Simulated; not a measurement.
# AlTeCl7: a single-point run

Wanted: field gradients for AlTeCl7.

Method: DFT, PBE, plane-wave PAW, default files, scalar-relativistic.

### Step 1. Starting point

The structure is monoclinic, space group P2_1/c (No. 14). Conventional cell: a = 6.600 Å, b = 12.675 Å, c = 13.578 Å, α = 90.00°, β = 105.72°, γ = 90.00°. Around Al (site symmetry 1) lie 4 Cl at 2.09 to 2.15 Å. Around Te (site symmetry 1) lie 3 Cl at 2.27 to 2.28 Å. Around Cl (site symmetry 1) lie 1 Al at 2.14 Å. Cl (site symmetry 1) has 1 Te at 2.27 Å as nearest neighbours. Cl (site symmetry 1) has 1 Al at 2.09 Å as nearest neighbours. Around Cl (site symmetry 1) lie 1 Te at 2.28 Å. Only part of the 9 independent sites is listed.

Coordinates:

```xyz
36
Lattice="6.6000 0.0000 0.0000 0.0000 12.6750 0.0000 -3.6788 0.0000 13.0701" Properties=species:S:1:pos:R:3 pbc="T T T"
Al    3.3080    5.8140    2.8735
Al    1.4526   12.1515    3.6616
Al   -0.3867    6.8610   10.1967
Al    1.4686    0.5235    9.4085
Te    0.1617    3.1741    1.3993
Te    4.5989    9.5116    5.1358
Te    2.7595    9.5009   11.6709
Te   -1.6776    3.1634    7.9344
Cl    1.4616    1.6114    3.7784
Cl    3.2990    7.9489    2.7566
Cl    1.4596   11.0636    9.2917
Cl   -0.3778    4.7261   10.3135
Cl    5.3507    5.2131    3.1106
Cl   -0.5901   11.5506    3.4245
Cl   -2.4294    7.4619    9.9596
Cl    3.5113    1.1244    9.6456
Cl    1.3154    1.6834    0.1266
Cl    3.4452    8.0209    6.4084
Cl    1.6059   10.9916   12.9435
Cl   -0.5240    4.6541    6.6617
Cl    2.1446    5.1267    4.4638
Cl    2.6160   11.4642    2.0712
Cl    0.7766    7.5483    8.6063
Cl    0.3052    1.2108   10.9989
Cl    2.2751    4.3354   12.6912
Cl   -1.1932   10.6729    6.9140
Cl    0.6461    8.3396    0.3789
Cl    4.1145    2.0021    6.1562
Cl    4.9089    1.8661    1.6475
Cl   -0.1483    8.2036    4.8876
Cl   -1.9877   10.8089   11.4227
Cl    3.0695    4.4714    8.1826
Cl    2.5449    5.0280    1.0281
Cl    2.2157   11.3655    5.5070
Cl    0.3764    7.6470   12.0420
Cl    0.7055    1.3095    7.5632
```

### Step 2. Running it

File input.yaml:

```yaml
crystal:
  lattice:
    - [6.6, 0.0, 0.0]
    - [0.0, 12.675, 0.0]
    - [-3.6787754208, 0.0, 13.0701451944]
  atoms:
    - { symbol: Al, position: [0.62375, 0.4587, 0.21985] }
    - { symbol: Al, position: [0.37625, 0.9587, 0.28015] }
    - { symbol: Al, position: [0.37625, 0.5413, 0.78015] }
    - { symbol: Al, position: [0.62375, 0.0413, 0.71985] }
    - { symbol: Te, position: [0.08418, 0.25042, 0.10706] }
    - { symbol: Te, position: [0.91582, 0.75042, 0.39294] }
    - { symbol: Te, position: [0.91582, 0.74958, 0.89294] }
    - { symbol: Te, position: [0.08418, 0.24958, 0.60706] }
    - { symbol: Cl, position: [0.38259, 0.12713, 0.28909] }
    - { symbol: Cl, position: [0.61741, 0.62713, 0.21091] }
    - { symbol: Cl, position: [0.61741, 0.87287, 0.71091] }
    - { symbol: Cl, position: [0.38259, 0.37287, 0.78909] }
    - { symbol: Cl, position: [0.94336, 0.41129, 0.23799] }
    - { symbol: Cl, position: [0.05664, 0.91129, 0.26201] }
    - { symbol: Cl, position: [0.05664, 0.58871, 0.76201] }
    - { symbol: Cl, position: [0.94336, 0.08871, 0.73799] }
    - { symbol: Cl, position: [0.2047, 0.13281, 0.00969] }
    - { symbol: Cl, position: [0.7953, 0.63281, 0.49031] }
    - { symbol: Cl, position: [0.7953, 0.86719, 0.99031] }
    - { symbol: Cl, position: [0.2047, 0.36719, 0.50969] }
    - { symbol: Cl, position: [0.51531, 0.40447, 0.34153] }
    - { symbol: Cl, position: [0.48469, 0.90447, 0.15847] }
    - { symbol: Cl, position: [0.48469, 0.59553, 0.65847] }
    - { symbol: Cl, position: [0.51531, 0.09553, 0.84153] }
    - { symbol: Cl, position: [0.88594, 0.34204, 0.97101] }
    - { symbol: Cl, position: [0.11406, 0.84204, 0.52899] }
    - { symbol: Cl, position: [0.11406, 0.65796, 0.02899] }
    - { symbol: Cl, position: [0.88594, 0.15796, 0.47101] }
    - { symbol: Cl, position: [0.81403, 0.14723, 0.12605] }
    - { symbol: Cl, position: [0.18597, 0.64723, 0.37395] }
    - { symbol: Cl, position: [0.18597, 0.85277, 0.87395] }
    - { symbol: Cl, position: [0.81403, 0.35277, 0.62605] }
    - { symbol: Cl, position: [0.42943, 0.39669, 0.07866] }
    - { symbol: Cl, position: [0.57057, 0.89669, 0.42134] }
    - { symbol: Cl, position: [0.57057, 0.60331, 0.92134] }
    - { symbol: Cl, position: [0.42943, 0.10331, 0.57866] }
kpoints:
  mp_grid: { grid: [1, 1, 1] }
scf:
  occupations: { method: fermi_dirac, width: 0.02 }
  max_iter: 75
hamiltonian:
  xc: pbe
  pseudopotentials: { kind: paw }
output:
  forces: true
  stress: true
  populations: true
  efg:
    quadrupole_moments_barn: { Al: 0.1466, Cl: -0.08112 }
    contact_densities: true
```

Launch:

```
dft run input.yaml --threads 4 --pin off --max-ram 8192MiB --backend cpu --events-out ev --progress --plain --runs-dir out
```

The log of the run:

```text
Warning: RAYON_NUM_THREADS=4 ignored (pool sized by the plan → 4); use --threads N
Te: output.efg is read without spin–orbit coupling, which moves field gradients at and beside such atoms by some per cent and up to a factor of two; PAW files take it under magnetization.noncollinear and magnetization.spin_orbit
Engine: dft, aarch64-unknown-linux-gnu
Pseudopotentials: kind: paw
Pseudopotential: Al, paw, valence charge 3, recommended cutoff 420 eV (normal), Al.paw
Pseudopotential: Te, paw, valence charge 16, recommended cutoff 420 eV (normal), Te.paw
Pseudopotential: Cl, paw, valence charge 7, recommended cutoff 420 eV (normal), Cl.paw
Functional definition: PBE
  parameter kappa = 0.804
  parameter beta = 0.06672455060314922
  exchange = pbe_x(kappa = kappa, mu = beta*pi^2/3)
  correlation = pbe_c(beta = beta)
Crystal: 36 atoms, lattice volume = 1093.383 Å³
Basis set: ecut = 420 eV, 21321 PW (Γ), exchange–correlation on 90×180×192 points (8 copies of the dense FFT grid, shifted against one another)
Bands: 172, of which v1, the nominal top of the filled ones, is band 136 counted from 1 (135 counted from 0)
Symmetry: 4 space group operations
Space group: P21/c (ITA 14), of the structure as read, at distance tolerance 1.0e-4 Å
k-points: 1
Non-local potential: Al, projectors of the file, l = 0: 2, l = 1: 2, l = 2: 1
Non-local potential: Te, projectors of the file, l = 0: 2, l = 1: 2, l = 2: 2, l = 3: 2
Non-local potential: Cl, projectors of the file, l = 0: 2, l = 1: 2, l = 2: 2
PAW form: soft (Blöchl's): semilocal exchange-correlation on the pseudo side does not see the compensation charge
PAW one-centre angular grid: Al, 110 points (default); XC on 64 Gauss nodes
PAW one-centre angular grid: Te, 590 points (default); XC on 64 Gauss nodes
PAW one-centre angular grid: Cl, 110 points (default); XC on 64 Gauss nodes
Initial density: superposition of atomic densities (neutral atoms: chi_scale 0, normalization atom), corrected by the library's trained network
Initial wavefunctions: pseudopotential atomic-orbital guess
Functional: x = pbe(κ = 0.804, μ = 0.2195149727645171), c = pbe(β = 0.06672455060314922)
SCF iter   1: F=—  HF=-60331.772531 eV  |F-HF|=—  |Δ(HF+E_count)|=         —  Δρ=1.77e-3  dr2=4.44e-2  ethr=1.77e-3  ⟨swp⟩=8.0  Hψ=829  notcnv=0  defer=5
preconditioner: auto → Resta (q_TF=auto, 2.164 Å⁻¹)  ε∞=3.2  [insulator: Δε(μ)=3.570 eV  Ē_g=11.519 eV  σ=0.020 eV  W_gap=1.00  n_scr=190 (ndim 8)  ℏωp=17.1 eV  f_vac=0.134  D(μ)=0.00/eV (n_scr^D=0)  ε∞_Penn≈3.2]
SCF iter   2: F=—  HF=-60331.765561 eV  |F-HF|=—  |Δ(HF+E_count)|=   6.97e-3  Δρ=7.86e-4  dr2=5.16e-3  ethr=1.63e-5  ⟨swp⟩=3.0  Hψ=346  notcnv=0  defer=25
SCF iter   3: F=—  HF=-60331.765240 eV  |F-HF|=—  |Δ(HF+E_count)|=   3.22e-4  Δρ=3.24e-4  dr2=9.19e-4  ethr=1.90e-6  ⟨swp⟩=2.0  Hψ=202  notcnv=0  defer=25
[... 1 line left out ...]
SCF iter   5: F=—  HF=-60331.766146 eV  |F-HF|=—  |Δ(HF+E_count)|=   5.64e-4  Δρ=1.55e-5  dr2=5.67e-6  ethr=2.03e-8  ⟨swp⟩=2.0  Hψ=231  notcnv=0  defer=25
SCF iter   6: F=—  HF=-60331.766151 eV  |F-HF|=—  |Δ(HF+E_count)|=   5.01e-6  Δρ=6.16e-6  dr2=6.21e-7  ethr=2.08e-9  ⟨swp⟩=2.0  Hψ=267  notcnv=0  defer=25
SCF iter   7: F=-60331.766151 eV  HF=-60331.766151 eV  |F-HF|=4.01e-8  |Δ(HF+E_count)|=   1.43e-7  Δρ=1.74e-6  dr2=4.87e-8  ethr=3.68e-11  ⟨swp⟩=17.0  Hψ=980  notcnv=0
SCF 1 converged in 7 iterations: F = -60331.766151 eV  dr2 = 4.87e-8
SCF converged after 7 iterations
Free energy (F): -60331.766151 eV
Harris-Foulkes:  -60331.766151 eV  (|F-HF|=4.01e-8)
Internal energy: -60331.766151 eV  (E = F + TS)
E sigma→0 (E₀):  -60331.766151 eV
Fermi energy:    2.303324 eV
--- Per-component energies (eV) ---
  E_band       = -2501.830775
  E_kinetic    = 5333.658299
  E_local      = -17508.906756  (includes V_loc(G=0)·N_el)
  E_nonlocal   = -401.816885
  E_hartree    = 7729.924863
  E_xc         = -3652.137580
  E_vxc        = -3942.739722  (∫ρ·V_xc dr)
  E_paw        = -38976.509542  (= ΣΔE_a)
  E_vpaw       = -1441.870260  (= ΣTr[D̂ρ^β])
[... 79 lines left out ...]
  atom  16  Cl V_zz =   +11.551689   η = 0.4861   by run symmetry: allowed   C_q = -22.6583 MHz
            electrostatic potential = -1771.984415 V   contact ρ = 24094.575036 e/Å³
  atom  17  Cl V_zz =   +28.601853   η = 0.0627   by run symmetry: allowed   C_q = -56.1018 MHz
            electrostatic potential = -1771.037291 V   contact ρ = 24099.246389 e/Å³
  atom  18  Cl V_zz =   +28.601853   η = 0.0627   by run symmetry: allowed   C_q = -56.1018 MHz
            electrostatic potential = -1771.037291 V   contact ρ = 24099.246389 e/Å³
  atom  19  Cl V_zz =   +28.601853   η = 0.0627   by run symmetry: allowed   C_q = -56.1018 MHz
            electrostatic potential = -1771.037291 V   contact ρ = 24099.246389 e/Å³
  atom  20  Cl V_zz =   +28.601853   η = 0.0627   by run symmetry: allowed   C_q = -56.1018 MHz
            electrostatic potential = -1771.037291 V   contact ρ = 24099.246389 e/Å³
  atom  21  Cl V_zz =   +12.360913   η = 0.1071   by run symmetry: allowed   C_q = -24.2456 MHz
            electrostatic potential = -1772.595346 V   contact ρ = 24094.434216 e/Å³
  atom  22  Cl V_zz =   +12.360913   η = 0.1071   by run symmetry: allowed   C_q = -24.2456 MHz
            electrostatic potential = -1772.595346 V   contact ρ = 24094.434216 e/Å³
  atom  23  Cl V_zz =   +12.360913   η = 0.1071   by run symmetry: allowed   C_q = -24.2456 MHz
            electrostatic potential = -1772.595346 V   contact ρ = 24094.434216 e/Å³
  atom  24  Cl V_zz =   +12.360913   η = 0.1071   by run symmetry: allowed   C_q = -24.2456 MHz
            electrostatic potential = -1772.595346 V   contact ρ = 24094.434216 e/Å³
  atom  25  Cl V_zz =   +29.083380   η = 0.0243   by run symmetry: allowed   C_q = -57.0463 MHz
            electrostatic potential = -1770.996508 V   contact ρ = 24099.138572 e/Å³
  atom  26  Cl V_zz =   +29.083380   η = 0.0243   by run symmetry: allowed   C_q = -57.0463 MHz
            electrostatic potential = -1770.996508 V   contact ρ = 24099.138572 e/Å³
  atom  27  Cl V_zz =   +29.083380   η = 0.0243   by run symmetry: allowed   C_q = -57.0463 MHz
            electrostatic potential = -1770.996508 V   contact ρ = 24099.138572 e/Å³
  atom  28  Cl V_zz =   +29.083380   η = 0.0243   by run symmetry: allowed   C_q = -57.0463 MHz
            electrostatic potential = -1770.996508 V   contact ρ = 24099.138572 e/Å³
  atom  29  Cl V_zz =   +27.667309   η = 0.0142   by run symmetry: allowed   C_q = -54.2687 MHz
            electrostatic potential = -1770.965332 V   contact ρ = 24098.935887 e/Å³
  atom  30  Cl V_zz =   +27.667309   η = 0.0142   by run symmetry: allowed   C_q = -54.2687 MHz
            electrostatic potential = -1770.965332 V   contact ρ = 24098.935887 e/Å³
  atom  31  Cl V_zz =   +27.667309   η = 0.0142   by run symmetry: allowed   C_q = -54.2687 MHz
            electrostatic potential = -1770.965332 V   contact ρ = 24098.935887 e/Å³
  atom  32  Cl V_zz =   +27.667309   η = 0.0142   by run symmetry: allowed   C_q = -54.2687 MHz
            electrostatic potential = -1770.965332 V   contact ρ = 24098.935887 e/Å³
  atom  33  Cl V_zz =   +11.150332   η = 0.5461   by run symmetry: allowed   C_q = -21.8711 MHz
            electrostatic potential = -1771.942540 V   contact ρ = 24094.948138 e/Å³
  atom  34  Cl V_zz =   +11.150332   η = 0.5461   by run symmetry: allowed   C_q = -21.8711 MHz
            electrostatic potential = -1771.942540 V   contact ρ = 24094.948138 e/Å³
  atom  35  Cl V_zz =   +11.150332   η = 0.5461   by run symmetry: allowed   C_q = -21.8711 MHz
            electrostatic potential = -1771.942540 V   contact ρ = 24094.948138 e/Å³
  atom  36  Cl V_zz =   +11.150332   η = 0.5461   by run symmetry: allowed   C_q = -21.8711 MHz
            electrostatic potential = -1771.942540 V   contact ρ = 24094.948138 e/Å³
--- Band table (eV) ---
[... 1 line left out ...]
--- Löwdin populations: 36 sites ---
  site symbol       q [e]
     0     Al      2.0878
     1     Al      2.0878
     2     Al      2.0878
     3     Al      2.0878
     4     Te     14.4948
     5     Te     14.4948
     6     Te     14.4948
     7     Te     14.4948
     8     Cl      7.3362
     9     Cl      7.3362
    10     Cl      7.3362
    11     Cl      7.3362
    12     Cl      7.3216
    13     Cl      7.3216
    14     Cl      7.3216
    15     Cl      7.3216
    16     Cl      7.1921
    17     Cl      7.1921
    18     Cl      7.1921
    19     Cl      7.1921
    20     Cl      7.3667
    21     Cl      7.3667
    22     Cl      7.3667
    23     Cl      7.3667
    24     Cl      7.1884
    25     Cl      7.1884
    26     Cl      7.1884
    27     Cl      7.1884
    28     Cl      7.1909
    29     Cl      7.1909
    30     Cl      7.1909
    31     Cl      7.1909
    32     Cl      7.3271
    33     Cl      7.3271
    34     Cl      7.3271
    35     Cl      7.3271
  spilling = 0.007270 (of n_electrons = 272.000000)
```

Run time: 7.6 s. Hardware: 4 threads of Arm Neoverse V1, shared host; peak memory 1 GiB.

### Step 3. Checking the result

The program finished normally, with warnings (gradients without spin orbit). Convergence says nothing about whether the input makes sense.

In the input, kpoints.mp_grid.grid is [1, 1, 1]. Band dispersion is ignored when only one k-point is used.

To check: set kpoints.mp_grid.grid to [5, 3, 3].

### Step 4. Second run, to compare

Besides the cure, the input differs in scf.max_iter, output requests.

input.yaml, as its differences from that of step 2:

```diff
@@ -43,6 +43,5 @@
 kpoints:
-  mp_grid: { grid: [1, 1, 1] }
+  mp_grid: { grid: [5, 3, 3] }
 scf:
   occupations: { method: fermi_dirac, width: 0.02 }
-  max_iter: 75
 hamiltonian:
@@ -57 +56,5 @@
     contact_densities: true
+  write_density: true
+  write_potential: true
+  elf: true
+  volumetric_format: npy
```

Launch:

```
dft run input.yaml --threads 4 --pin off --max-ram 8192MiB --backend cpu --events-out ev --progress --plain --runs-dir out
```

The main lines of its log:

```text
[...]
Basis set: ecut = 420 eV, 21321 PW (Γ), exchange–correlation on 90×180×192 points (8 copies of the dense FFT grid, shifted against one another)
[...]
k-points: 16 of 45
[...]
SCF iter   1: F=—  HF=-60332.156397 eV  |F-HF|=—  |Δ(HF+E_count)|=         —  Δρ=1.31e-3  dr2=2.91e-2  ethr=1.77e-3  ⟨swp⟩=8.0  Hψ=13172  notcnv=0  defer=99
preconditioner: auto → Resta (q_TF=auto, 2.164 Å⁻¹)  ε∞=3.2  [insulator: Δε(μ)=3.564 eV  Ē_g=11.522 eV  σ=0.020 eV  W_gap=1.00  n_scr=190 (ndim 8)  ℏωp=17.1 eV  f_vac=0.134  D(μ)=0.00/eV (n_scr^D=0)  ε∞_Penn≈3.2]
SCF iter   2: F=—  HF=-60332.159763 eV  |F-HF|=—  |Δ(HF+E_count)|=   3.37e-3  Δρ=6.43e-4  dr2=3.84e-3  ethr=1.07e-5  ⟨swp⟩=2.1  Hψ=5543  notcnv=0  defer=397
[...]
SCF iter   6: F=—  HF=-60332.160501 eV  |F-HF|=—  |Δ(HF+E_count)|=   4.35e-6  Δρ=6.81e-6  dr2=9.16e-7  ethr=2.51e-9  ⟨swp⟩=2.0  Hψ=4211  notcnv=0  defer=397
SCF iter   7: F=-60332.160501 eV  HF=-60332.160501 eV  |F-HF|=2.72e-8  |Δ(HF+E_count)|=   3.72e-8  Δρ=2.30e-6  dr2=7.11e-8  ethr=3.68e-11  ⟨swp⟩=19.1  Hψ=25323  notcnv=0
[...]
SCF converged after 7 iterations
Free energy (F): -60332.160501 eV
[...]
E sigma→0 (E₀):  -60332.160501 eV
Fermi energy:    2.307691 eV
[...]
  P = ⅓ Tr σ = 2.8775 GPa (28.775 kbar)
[...]
```

Wall time 1.9 min (4 threads of Arm Neoverse V1, shared host); peak memory 4.9 GiB.

Site by site (atoms counted from 1):

```tsv
site	atoms	first shell	V_zz (10²¹ V/m²)	η	C_Q (MHz)
Al	1, 2, 3, 4	4 Cl at 2.09–2.15 Å	-1.13	0.21	-4.01 (²⁷Al)
Te	5, 6, 7, 8	3 Cl at 2.27–2.28 Å	-30.8	0.02	–
Cl9	9, 10, 11, 12	1 Al at 2.14 Å; also 1 Te at 3.13 Å	11.27	0.56	-22.1 (³⁵Cl)
Cl13	13, 14, 15, 16	1 Al at 2.14 Å; also 1 Te at 3.01 Å	11.98	0.51	-23.5 (³⁵Cl)
Cl17	17, 18, 19, 20	1 Te at 2.27 Å	28.2	0.04	-55.4 (³⁵Cl)
Cl21	21, 22, 23, 24	1 Al at 2.09 Å	12.06	0.05	-23.7 (³⁵Cl)
Cl25	25, 26, 27, 28	1 Te at 2.27 Å	29.1	0.02	-57.1 (³⁵Cl)
Cl29	29, 30, 31, 32	1 Te at 2.28 Å	28.1	0.03	-55.0 (³⁵Cl)
Cl33	33, 34, 35, 36	1 Al at 2.15 Å; also 1 Te at 3.04 Å	11.02	0.57	-21.6 (³⁵Cl)
```

C_Q = eQV_zz/h, which is 24.18 MHz for Q = 1 b and V_zz = 10²¹ V/m²; η = (V_xx − V_yy)/V_zz. Nuclear quadrupole moments: year-2017 set (Pyykkö). A dash under C_Q marks elements without a common quadrupolar isotope.

| run | ending | energy change | pressure (GPa) | gap (eV) | force (eV/Å) | cycles | time |
| --- | --- | --- | --- | --- | --- | --- | --- |
| first try | converged | +11.0 meV/atom | 2.9 | 3.54 | 1.40 | 7 | 7.6 s |
| second try | converged | 0 | 2.9 | 3.56 | 1.40 | 7 | 1.9 min |

### Step 5. Results

| quantity | value |
| --- | --- |
| first try | converged, 7 SCF cycles |
| fault in the input | one k-point |
| second try | converged, 7 SCF cycles |
| energy (zero set by the potentials) | -60332.1605 eV |
| pressure | 2.88 GPa |
| gap on the mesh | 3.56 eV |
| largest force | 1.402 eV/Å |
| largest V_zz in size | 30.8 × 10²¹ V/m² at Te |

What this shows: Both runs converge, but the first lies +11.0 meV/atom from the second. The second, on usual settings, is the one to trust of the two, though its own convergence isn't tested here. The largest force in the second run is 1.402 eV/Å, so the atoms are not at their relaxed places.

These are semilocal Kohn-Sham gaps, which aren't the measured quantity. Such gaps usually fall short of the measured ones; spin-orbit coupling, left out here, narrows gaps with Te, so the two errors partly cancel.
